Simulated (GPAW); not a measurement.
Crystal: CaO2.

```
Ca O
1.0
     3.69298    0.00000    0.00000
    -1.84649    3.19822    0.00000
     0.00000    0.00000    3.55240
Ca O
1 2
Direct
  0.00000 0.00000 0.00000
  0.66667 0.33333 0.28418
  0.33333 0.66667 0.71582
```

The cell comes from a database or a generator and needn't be the stable form of this composition.

Program: GPAW 26.7.0. Alike in all runs: no spin polarisation; cell as given; k mesh 8 × 8 × 8; cutoff (eV) 800.

Order these runs on this cell by their pressure, lowest first.
A. level BLYP; potentials or basis PAW data sets generated in the run's folder for this functional, pw; smearing fermi-dirac 0.05 eV; eigensolver davidson
B. level PBE; potentials or basis GPAW PAW data sets (gpaw-data 1.2.1), pw; smearing gaussian 0.1 eV
C. level LDA; potentials or basis the program's PAW data sets (release 1.2.1) made for this functional, pw; smearing gaussian 0.1 eV

C (-9.6 GPa), B (-1.7 GPa), A (0.8 GPa).

Cost: 3 timed runs behind this (inputs of 3 atoms) took 43 to 45 s of wall time each, on one thread of Arm Neoverse V1. Of these: LDA single point, 43 s; PBE single point, 45 s. The times give a sense of scale, and aren't a controlled comparison. The hosts were shared with other jobs.
